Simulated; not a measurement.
This log comes from an electronic-structure code, run on SiO2 (Ima2) from a database structure. Cell and atoms come from a relaxation with PBEsol.

The cell:
```xyz
12
Lattice="-4.9347 4.2896 2.5629 4.9347 -4.2896 2.5629 4.9347 4.2896 -2.5629" Properties=species:S:1:pos:R:3 pbc="T T T"
Si    0.9091    3.0005    2.5646
Si    4.0255    1.2891    0.0018
Si    4.0255    3.0005    2.5646
Si    0.9091    1.2891    0.0018
O     0.5756    1.8311    3.6381
O     0.0000    0.0000    0.3164
O     0.5756    2.4585    1.0753
O     4.3591    2.4585    1.0753
O     2.4673    0.8539    0.1202
O     2.4673    3.4357    2.6831
O     4.9347    0.0000    0.3164
O    -0.5756    6.1207    1.0753
```

What the program printed (shortened):
```
Pseudopotential: Si, paw, valence charge 4, recommended cutoff 420 eV (normal)
Pseudopotential: O, paw, valence charge 6, recommended cutoff 420 eV (normal)
Functional definition: PBEsol
Crystal: 12 atoms, lattice volume = 217.000 Å³
Basis set: ecut = 420 eV, 4239 PW (Γ)
Bands: 44, of which v1, the nominal top of the filled ones, is band 32 counted from 1 (31 counted from 0)
Symmetry: 4 space group operations
k-points: 36 of 64 (irreducible under 1 space group operation, time reversal used)
SCF converged after 10 iterations
Free energy (F): -6986.410767 eV
Fermi energy:    -0.643233 eV
--- Per-component energies (eV) ---
  E_band       = -476.751528
  E_kinetic    = 1603.382944
  E_local      = -5952.627838
  E_nonlocal   = 483.915914
  E_hartree    = 2317.634810
  E_xc         = -805.493715
  E_vxc        = -940.335318
  E_paw        = -3223.847845
  E_vpaw       = -306.377718
  E_ewald      = -1409.804386
  E_core_change = 0.408546
--- Phonons (Γ-DFPT): 12 representative perturbations + reference ---
  Γ frequencies (cm⁻¹): 0.00 0.00 0.00 75.29 93.07 123.69 210.09 254.33 254.87 255.98 270.73 278.78 313.00 335.64 356.70 386.47 389.42 393.82 416.76 445.10 468.80 603.51 666.03 674.23 769.97 772.19 778.41 781.85 1047.37 1050.24 1055.64 1065.34 1076.90 1148.10 1169.03 1203.11
  ε∞ (high-frequency dielectric tensor):
        1.989578     0.000000     0.000000
        0.000000     1.989210     0.000000
        0.000000     0.000000     2.038018
  ε⁰ (static dielectric tensor: ions relaxed, cell fixed):
        3.375851     0.000000     0.000000
        0.000000     3.236752     0.000000
        0.000000     0.000000     3.519534
  ε⁰ − ε∞ (ionic part):
        1.386273     0.000000     0.000000
        0.000000     1.247542     0.000000
        0.000000     0.000000     1.481516
  Born effective charges Z* (e; rows j = field, columns β = displacement):
    site 0:
         3.23162   -0.52000   -0.07767
        -0.50039    3.19133    0.26089
         0.01275   -0.26712    3.34306
    site 1:
         3.23162   -0.52000    0.07767
        -0.50039    3.19133   -0.26089
        -0.01275    0.26712    3.34306
    site 2:
         3.23162    0.52000    0.07767
         0.50039    3.19133    0.26089
        -0.01275   -0.26712    3.34306
    site 3:
         3.23162    0.52000   -0.07767
         0.50039    3.19133   -0.26089
         0.01275    0.26712    3.34306
    site 4:
        -1.02197   -0.06534    0.00137
        -0.05821   -1.49129    0.80518
        -0.01137    0.85525   -2.31954
    site 5:
        -1.68618   -1.25881    0.00000
        -1.16162   -2.40543    0.00000
         0.00000    0.00000   -0.99514
    site 6:
        -1.02197    0.06534    0.00137
         0.05821   -1.49129   -0.80518
        -0.01137   -0.85525   -2.31954
    site 7:
        -1.02197   -0.06534   -0.00137
        -0.05821   -1.49129   -0.80518
         0.01137   -0.85525   -2.31954
    site 8:
        -2.73311    0.00000    0.00000
         0.00000   -0.99465    0.03237
         0.00000   -0.04730   -1.05191
    site 9:
        -2.73311    0.00000    0.00000
         0.00000   -0.99465   -0.03237
         0.00000    0.04730   -1.05191
    site 10:
        -1.68618    1.25881    0.00000
         1.16162   -2.40543    0.00000
         0.00000    0.00000   -0.99514
    site 11:
        -1.02197    0.06534   -0.00137
         0.05821   -1.49129    0.80518
         0.01137    0.85525   -2.31954
  optical modes at Γ without the LO–TO term, one row a degenerate level:
      ω (cm⁻¹)  modes    IR ((D/Å)²/amu)
         75.29      1             0.0122
         93.07      1             0.0035
        123.69      1             0.0087
        210.09      1             0.0374
        254.33      1             0.0754
        254.87      1             0.0000
        255.98      1             0.0147
        270.73      1             0.0000
        278.78      1             0.2450
        313.00      1             0.0000
        335.64      1             0.4794
        356.70      1             0.4207
        386.47      1            10.6753
        389.42      1             0.0000
        393.82      1             4.6090
        416.76      1            13.0064
        445.10      1             6.0739
        468.80      1             2.9859
        603.51      1             4.7473
        666.03      1             0.0000
        674.23      1             2.3134
        769.97      1             2.2122
        772.19      1             1.7575
        778.41      1             0.0000
        781.85      1             0.2003
       1047.37      1             0.0647
       1050.24      1            60.0239
       1055.64      1             0.0000
       1065.34      1            59.5191
       1076.90      1            54.8905
       1148.10      1             0.0000
       1169.03      1             3.8675
       1203.11      1             0.1405
  optical modes at Γ + LO–TO along q̂ = [1.0000, 0.0000, 0.0000]:
      ω (cm⁻¹)  modes    IR ((D/Å)²/amu)
         75.29      1             0.0122
         93.12      1             0.0012
        123.69      1             0.0087
        210.09      1             0.0374
        254.33      1             0.0754
        254.87      1             0.0000
        256.05      1             0.0036
        270.73      1             0.0000
        278.78      1             0.2450
        313.00      1             0.0000
        335.64      1             0.4794
        357.46      1             0.0282
        389.42      1             0.0000
        393.82      1             4.6090
        416.76      1            13.0064
        432.23      1             5.1591
        445.10      1             6.0739
        468.80      1             2.9859
        620.03      1             3.4365
        666.03      1             0.0000
        674.23      1             2.3134
        769.97      1             2.2122
        772.19      1             1.7575
        778.41      1             0.0000
        781.85      1             0.2003
       1047.39      1             0.0009
       1050.24      1            60.0239
       1055.64      1             0.0000
       1076.90      1            54.8905
       1148.10      1             0.0000
       1169.03      1             3.8675
       1197.34      1            29.0386
       1209.92      1            37.9177
  optical modes at Γ + LO–TO along q̂ = [0.0000, 1.0000, 0.0000]:
      ω (cm⁻¹)  modes    IR ((D/Å)²/amu)
         75.53      1             0.0046
         93.07      1             0.0035
        123.69      1             0.0087
        210.09      1             0.0374
        254.73      1             0.0223
        254.87      1             0.0000
        255.98      1             0.0147
        270.73      1             0.0000
        278.78      1             0.2450
        313.00      1             0.0000
        337.22      1             0.0957
        356.70      1             0.4207
        386.47      1            10.6753
        389.42      1             0.0000
        406.63      1             0.8230
        416.76      1            13.0064
        468.80      1             2.9859
        476.22      1             4.8475
        603.51      1             4.7473
        666.03      1             0.0000
        680.72      1             1.3508
        772.19      1             1.7575
        775.40      1             1.2914
        778.41      1             0.0000
        781.85      1             0.2003
       1047.37      1             0.0647
       1050.24      1            60.0239
       1055.64      1             0.0000
       1065.34      1            59.5191
       1148.10      1             0.0000
       1155.71      1             7.0371
       1203.11      1             0.1405
       1225.37      1            59.0611
  optical modes at Γ + LO–TO along q̂ = [0.0000, 0.0000, 1.0000]:
      ω (cm⁻¹)  modes    IR ((D/Å)²/amu)
         75.29      1             0.0122
         93.07      1             0.0035
        123.79      1             0.0028
        210.32      1             0.0105
        254.33      1             0.0754
        254.87      1             0.0000
        255.98      1             0.0147
        270.73      1             0.0000
        279.81      1             0.0579
        313.00      1             0.0000
        335.64      1             0.4794
        356.70      1             0.4207
        386.47      1            10.6753
        389.42      1             0.0000
        393.82      1             4.6090
        445.10      1             6.0739
        450.08      1             1.6676
        497.88      1             6.8825
        603.51      1             4.7473
        666.03      1             0.0000
        674.23      1             2.3134
        769.97      1             2.2122
        775.85      1             0.7511
        778.41      1             0.0000
        782.55      1             0.2470
       1047.37      1             0.0647
       1055.64      1             0.0000
       1065.34      1            59.5191
       1076.90      1            54.8905
       1148.10      1             0.0000
       1169.03      1             3.8675
       1189.96      1            68.6457
       1203.11      1             0.1405
```

Task: Reconstruct the input.

Result:
```yaml
crystal:
  # lattice and atoms as above
kpoints:
  mp_grid: { grid: [4, 4, 4] }
hamiltonian:
  xc: pbesol
scf:
  occupations: { method: fixed }
phonons:
  method: dfpt
  dielectric: true
  qpoints: [[0, 0, 0]]
  rigid_motions: translations
```
Frequencies at Γ with ε∞ and Born charges come from phonons by dfpt with dielectric on. This is the file that was run, less any keys that only write grids; thresholds and some counts can't be read off the log exactly.

Task: What wall time did it need on 1 × NVIDIA H100 80GB HBM3 with 2 threads of AMD EPYC 7R13 Processor (Zen 3), with other jobs on the host, load about 1.8 per core, and how much host memory at the peak?

Result: About 36 s, with a peak of 2.6 GiB.

Calculated for a static, non-magnetic cell.

For a response run the program warns that the ground state's bands aren't all converged, so ε∞ carries an extra error.
